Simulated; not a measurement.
Here is a calculation.

Contents of input.yaml:

```yaml
crystal:
  lattice:
    - [0.0, -2.11656, -2.11656]
    - [-2.11656, 0.0, -2.11656]
    - [2.11656, 2.11656, -4.23312]
  atoms:
    - { symbol: Cu, position: [0.50388754, 0.47698801, 0.4880064] }
    - { symbol: Cu, position: [0.00388754, 0.97698801, 0.9880064] }
    - { symbol: O, position: [0.74611246, 0.77301199, 0.7619936] }
    - { symbol: O, position: [0.24611246, 0.27301199, 0.2619936] }
hamiltonian:
  xc: blyp
  pseudopotentials: { kind: paw }
kpoints:
  mp_grid: { grid: [10, 10, 6] }
scf:
  occupations: { method: fermi_dirac, width: 0.05 }
output:
  forces: true
  stress: true
  eigenvalues: true
relax:
  f_tol: 0.01
  max_steps: 40
  cell: { stress_tol: 0.05 }
```

Potentials or basis: built-in PAW.

The run is started by

```sh
$ dft run input.yaml --threads 2 --pin off --max-ram 5632MiB --backend cpu --events-out ev --progress --plain --runs-dir out
```

(1) Estimate the relaxed volume.

(2) Estimate the band gap on the k mesh.

(3) Predict the space group after relaxing (to 0.05 Å).

(4) What does it give for the relaxed cell?

Answers

(1) 9.98 Å³/atom.

(2) none (metal or under the smearing width).

(3) Fm-3m (No. 225).

(4) a = 3.043 Å, b = 3.043 Å, c = 5.270 Å, α = 73.38°, β = 73.38°, γ = 60.11°.

Caveat: the pressure holds a Pulay correction of +0.9 GPa for the finite cutoff; the run has no spin polarisation; semilocal functionals often make such compounds metallic where correlation or magnetic order opens a gap, which also shifts bond lengths; the PAW data sets come from PBE, with cores solved anew for the run's functional, which leaves a small shift of forces and pressure.

Cost: the BLYP cell relaxation behind this (4 atoms in its input) took 2.4 min (wall time) on 2 threads of Arm Neoverse V2, with a peak memory of 0.55 GiB. The host was shared, and the program was a development build.
